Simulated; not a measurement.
YN, DFT, LDA, PAW with the program's default frozen-core files, scalar-relativistic, run on 1 thread of Arm Neoverse N1 on a shared host.

The geometry is COD entry 9008768, unchecked; take it as a test cell. The listed cell was then made from it by scaling, straining or moving an atom.

Command: `dft run input.yaml --threads 1 --pin off --max-ram 3072MiB --backend cpu --events-out ev --progress --plain --runs-dir out`

```yaml
crystal:
  lattice:
    - [0.0, 2.48727, 2.4385]
    - [2.48727, 0.0, 2.4385]
    - [2.48727, 2.48727, 0.0]
  atoms:
    - { symbol: "Y", position: [0.0, 0.0, 0.0] }
    - { symbol: "N", position: [0.5, 0.5, 0.5] }
kpoints:
  mp_grid: { grid: [9, 9, 9] }
scf:
  occupations: { method: fermi_dirac, width: 0.03 }
hamiltonian:
  xc: lda
  pseudopotentials: { kind: paw }
output:
  forces: true
  stress: true
  eigenvalues: true
  efg: { contact_densities: true }
  write_density: true
  write_potential: true
  elf: true
  volumetric_format: npy
```

Problem. How large is the problem that the program sets up?

Solution. 75 irreducible k-points, 593 plane waves at Γ, 12 bands.

Problem. Estimate the wall time and the peak memory.

Solution. 5 s of wall time for 6 SCF iterations, with a peak of 0.34 GiB. Times on shared machines scatter by tens of per cent.

Problem. And the same cell and mesh by crystal-made all-electron datasets, asked for forces, stress, eigenvalues, efg, on the same hardware?

Solution. 10 s, peak memory 0.39 GiB.
